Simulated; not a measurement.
# How MgCr2O4 converges under different mixers and occupations

MgCr2O4 is taken as an experimental structure (space group Fd-3m), 14 atoms in the cell. Source: COD entry 9006180; it may be a high-temperature, high-pressure or metastable form.

```
Mg Cr O
1.0
     0.00000    4.16705    4.16705
     4.16705    0.00000    4.16705
     4.16705    4.16705    0.00000
Mg Cr O
2 4 8
Direct
  0.75000 0.75000 0.75000
  0.50000 0.50000 0.50000
  0.12500 0.12500 0.12500
  0.62500 0.12500 0.12500
  0.12500 0.12500 0.62500
  0.12500 0.62500 0.12500
  0.88570 0.88570 0.88570
  0.90710 0.36430 0.36430
  0.88570 0.88570 0.34290
  0.36430 0.90710 0.36430
  0.34290 0.88570 0.88570
  0.36430 0.36430 0.36430
  0.88570 0.34290 0.88570
  0.36430 0.36430 0.90710
```

Numbers behind element symbols give the atom's place in this list.

Theory: DFT, PBE, PAW, plane waves, scalar-relativistic in a development build ahead of 0.2.0.

```json
{
 "Plane-wave cutoff": "420 eV",
 "k-point mesh": "3×3×3 (Γ-centred)",
 "Occupations": "Gaussian smearing, 0.05 eV",
 "Valence electrons": "124",
 "Spin": "collinear, starting moments Cr3 3.00, Cr4 -3.00, Cr5 -3.00, Cr6 -3.00 μB"
}
```

The total moment includes the space between the atomic spheres.

The starting density is a sum of atomic densities. β is the mixing step of the charge; the magnetisation has a step of its own, which the program sets unless it is named.

A semilocal functional without U tends to delocalise d and f electrons, and can give a metal where the real compound is an insulator. Gaps of semilocal functionals run low against measured ones. Only one magnetic start was run, with no search, so the state need not be the lowest.

The run was started with:
```sh
dft run input.yaml --threads 2 --pin off --max-ram 5120MiB --backend cpu --events-out ev --progress --plain --runs-dir out
```

Machine: 2 threads of Arm Neoverse V2, with other jobs on the host.

Each row changes the named settings. The search for lower states is off throughout, and rows that name a mixer don't switch to direct minimisation unless they say so. “A, then B” is a new run with the settings A changed by B. Counts include iterations that the program adds to test a close or to solve more bands, and some failed runs stop two short of their limit.

| settings | iteration limit | outcome | wall time (s) | result against the default run |
| --- | --- | --- | --- | --- |
| default SCF settings | default | converged in 12 iterations | 5.1 | reference |
| linear mixing, β 0.2, Kerker | 80 | not converged after 80 iterations | 18 | slow |
| linear mixing, β 0.2, Kerker, then a switch to direct minimisation allowed after 20 iterations, with a limit of 80 | 80 | converged in 29 iterations | 29 | the same free energy |
| linear mixing, β 0.2, Kerker, then mixing history raised to 8 | 80 | converged in 21 iterations | 8.2 | the same free energy |
| linear mixing, β 0.2, Kerker, then iteration limit raised to 200 | 200 | converged in 103 iterations | 26 | the same free energy |
| linear mixing, β 0.2, Kerker, then β raised to 0.5 | 80 | not converged after 80 iterations | 32 | slow |
| iteration limit 12 | 12 | converged in 12 iterations | 5.5 | the same free energy |
| direct minimisation | 150 | converged in 11 iterations | 19 | the same free energy |
| density-residual threshold 1e-4 eV | default | converged in 9 iterations | 4.3 | the same free energy, forces change by up to 0.001 eV/Å |
| Broyden, β 0.7, preconditioner Kerker scaled by the density of states | 80 | converged in 17 iterations | 8.6 | the same free energy |
| Fermi–Dirac width 0.01 eV, no switch to direct minimisation | 80 | converged in 12 iterations | 5.1 | free energy unchanged, zero-width estimate unchanged |
| k-point mesh 2x2x2 | 80 | converged in 12 iterations | 3.1 | free energy shifted by +5.2 meV/atom, forces change by up to 0.010 eV/Å, pressure 4.0 GPa against 3.9 |
| one k-point (Gamma), no switch to direct minimisation | 80 | converged in 13 iterations | 1.4 | free energy shifted by +120 meV/atom, forces change by up to 0.427 eV/Å, pressure 3.3 GPa against 3.9, moments Cr3 2.14, Cr4 -2.38, Cr5 -2.38, Cr6 -2.38 μB against Cr3 2.29, Cr4 -2.38, Cr5 -2.38, Cr6 -2.38 |
| Broyden, β 0.3, history 16, no preconditioner | 80 | converged in 12 iterations | 5.3 | the same free energy |

With the default settings (MSR1 mixing, preconditioner Resta) the run converges, ferrimagnetic, site moments Cr3 2.29, Cr4 -2.38, Cr5 -2.38, Cr6 -2.38 μB, total -6.00 μB per cell, a gap of 1.58 eV on the k-mesh. At the default threshold and band count the same state takes 11 iterations at best (“direct minimisation”) and 103 at worst (“linear mixing, β 0.2, Kerker, then iteration limit raised to 200”). 2 of 14 runs gave no result.
